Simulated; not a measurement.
**Charge transition levels of the Cu on the Al site in AlN, term by term**

Level of theory: DFT PBE, scalar-relativistic, plane waves, PAW. Settings: 420 eV cutoff, 2×2×2 k-mesh, shifted by half a step, Gaussian smearing of 0.01 eV, collinear spin.

Host crystal, relaxed:

```
CELL_PARAMETERS angstrom
0.00000 2.20159 2.20159
2.20159 0.00000 2.20159
2.20159 2.20159 0.00000
ATOMIC_POSITIONS crystal
Al 0.00000 0.00000 0.00000
N 0.75000 0.75000 0.75000
```

The Cu on the Al site was set at (0.000, 0.000, 0.000) of the host cell, in a supercell of 32 sites (341 Å³), relaxed at fixed cell in each charge q. The host's Kohn–Sham gap is 3.31 eV and its static dielectric constant 8.7 (mean). For each charge: the supercell's free energy over the neutral one with q electrons exchanged at the valence band top, F(q) − F(0) + qE_v; the image-charge term; and the term that aligns the potential far from the defect with the host's.

| q | F(q) − F(0) + qE_v (eV) | image charge (eV) | alignment (eV) |
| --- | --- | --- | --- |
| +1 | -0.901 | 0.344 | 0.184 |
| 0 | 0.000 | 0.000 | 0.000 |
| -1 | 1.255 | 0.344 | -0.222 |

Question: Add the terms and find the levels between neighbouring charges, ε(q/q′) = [A(q′) − A(q)]/(q − q′), with and without the two corrections.

Answer: A(q): -0.373 eV for +1, 0.000 eV for 0, 1.376 eV for -1.
```tsv
level	corrected (eV over E_v)	uncorrected (eV)
(+1/0)	0.37	0.90
(0/-1)	1.38	1.25
```

As a check, a point charge in a simple cubic cell of this volume has q²αe²/(2εL) = 0.338 q² eV (e² = 14.40 eV Å, α = 2.837, L = 6.99 Å); the shape of the real cell can change it somewhat. The term grows as q², so it pushes donor levels down and acceptor levels up. The program doubts the alignment for q = +1, -1, so levels beside it are uncertain by about that term.

Question: Which of these charges is lowest with the Fermi level at the valence band top, at mid-gap and at the conduction band bottom?

Answer: The line A(q) + qE_F that lies lowest gives the charge: +1 at E_F = 0.00 eV, -1 at E_F = 1.66 eV, -1 at E_F = 3.31 eV. In charge 0, -1 the cell has partly filled levels, from a carrier spread over the host's bands, a defect level that the small cell broadens into a band, or a degenerate defect level that the symmetric start can't split, so the levels beside it are doubtful. Charges beyond those computed could lie lower near the band edges.

Question: The neutral defect forms at 5.97 eV with atoms taken from and returned to the elements. What are the formation energies at those three Fermi levels, and what share of sites would hold the defect at 1200 K with E_F at mid-gap, if the host still stood at that temperature?

Answer: E_f = E_f(0) + A(q) + qE_F = 5.60, 5.69, 4.03 eV. In the dilute limit the share is exp(−E_f/k_BT) = exp(−5.691/0.1034) = 1.3×10⁻²⁴, leaving out degeneracy and vibrational entropy. Both elements stand at their elemental potentials, a limit that the host or competing compounds often put out of reach. The small cell and the narrow Kohn–Sham gap leave errors of tenths of an eV or more, which change the share by orders of magnitude.

This zinc-blende form isn't the usual stable structure of the compound.

Run times: 7 of the runs behind this took 1.1 to 50 s of wall time each (median 5.4 s), on 1 to 4 threads of AMD EPYC 9R45 (Zen 5), where recorded. Of these: PBE single point, 1.1 s on 4 threads; PBE relaxation (3 runs), 37 to 50 s each on 4 threads. Launch command of the longest: `dft run input.yaml --threads 4 --pin off --max-ram 6144MiB --backend cpu --events-out ev --progress --plain --runs-dir out`. This isn't a like-for-like benchmark. Some machines were shared, and the program was a development build.
